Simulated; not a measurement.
Mg3ZnO4 (R-3m), frozen normal mode

These are results of DFT PBE, scalar-relativistic, plane waves, PAW, not measurements. Settings: plane waves to 420 eV, k-mesh 12×12×12 (Γ-centred), Gaussian smearing 0.05 eV. No spin polarisation. Energies are free energies at this smearing, counted from the undisturbed cell; pressure is positive in compression.

The undisturbed cell (relaxed at this level; it needn't be the usual structure):

```yaml
crystal:
  lattice:
    - [1.51219, 0.87307, 9.85481]
    - [-1.51219, 0.87307, 9.85481]
    - [0.00000, -1.74613, 9.85481]
  atoms:
    - { symbol: Mg, position: [0.75036, 0.75036, 0.75036] }
    - { symbol: Mg, position: [0.50000, 0.50000, 0.50000] }
    - { symbol: Mg, position: [0.24964, 0.24964, 0.24964] }
    - { symbol: Zn, position: [0.00000, 0.00000, 0.00000] }
    - { symbol: O, position: [0.87479, 0.87479, 0.87479] }
    - { symbol: O, position: [0.62345, 0.62345, 0.62345] }
    - { symbol: O, position: [0.37655, 0.37655, 0.37655] }
    - { symbol: O, position: [0.12521, 0.12521, 0.12521] }
```

A zone-centre mode of this cell is frozen in: each atom moves by x times its row below, so x is the largest displacement.
```
atom ux uy uz
 Mg1  -0.299  -0.299  0.000
 Mg2  -0.573  -0.573  0.000
 Mg3  -0.299  -0.299  0.000
 Zn4   0.707   0.707  0.000
  O5  -0.466  -0.466  0.000
  O6  -0.090  -0.090  0.000
  O7  -0.090  -0.090  0.000
  O8  -0.466  -0.466  0.000
```

| x (Å) | ΔE (meV/cell) |
| --- | --- |
| -0.1200 | 36.2 |
| -0.0600 | 8.9 |
| 0.0000 | 0.0 |
| 0.0900 | 20.2 |

Question: Predict the force along the mode (eV/Å) at each point.

Answer:
| x (Å) | force along the mode (eV/Å) |
| --- | --- |
| -0.1200 | 0.61 |
| -0.0600 | 0.30 |
| 0.0000 | 0.00 |
| 0.0900 | -0.45 |

Cost: 4 runs of about 7.3 core-minutes in all, on Intel Xeon 6975P-C (Granite Rapids) (shared hosts).